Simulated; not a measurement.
**MnNi3: pressure against volume**

MnNi3, Pm-3m, a = 3.566 Å. The structure is a COD entry; whether it is the stable form wasn't checked. The program: PBE, PAW, 420 eV, Γ-centred 12×12×12 mesh on 4 atoms, Gaussian smearing 0.10 eV; collinear spin, largest moment 3.2 μB. Symmetry fixes shape and atoms, so the cell is only scaled; pressure is positive in compression.

```tsv
V (Å³/atom)	P (GPa)
9.975	30.77
10.315	20.90
10.655	12.65
10.995	5.75
11.335	0.01
11.675	?
12.015	-8.75
12.469	-13.10
```

**Question.** Take V0 = 11.335 Å³/atom, count pressures from its P0 = 0.01 GPa, fit the third-order Birch–Murnaghan form to the other rows, and predict the missing pressure.

**Answer.** With the Eulerian strain f = ½[(V0/V)^(2/3) − 1] and y = (P − P0)/[3f(1 + 2f)^(5/2)], the form is the line y = B0 + 1.5 B0 (B0′ − 4) f. Rows (f, y): 0.04447, 186.3; 0.03244, 183.4; 0.02105, 180.6; 0.01026, 177.3; -0.01905, 168.9; -0.03079, 166.4. Means f = 0.009730, y = 177.15; Σ(Δf)² = 0.004321, ΣΔfΔy = 1.172; the slope is their ratio. y = 174.5 + 271.2 f GPa, so B0 = 174.5 GPa and B0′ = 4 + 2 × (271.2)/(3 × 174.5) = 5.04. At V = 11.675, f = -0.00976, y = 171.85 and P = -4.78 GPa. The run gave -4.76 GPa, so the fit is 0.02 GPa too low, within the rms miss on the fitted rows (0.02 GPa). Note that the largest moment runs from 2.79 to 3.44 μB along the series.

The largest moment runs from 2.79 to 3.44 μB along the series, so B0 and B0′ hold the change of the moment too.

Only parallel moments were tried here.

Wall times with 4 atoms in the input, where recorded: PBE single point (7 runs), 25 to 37 s each; PBE cell relaxation, 3.1 min. They ran on one thread (processor not recorded). Launch command: `dft run input.yaml --threads 1 --pin off --max-ram 2560MiB --backend cpu --events-out ev --progress --plain --runs-dir out`. Each time covers all that its run computed. The program was a development build.
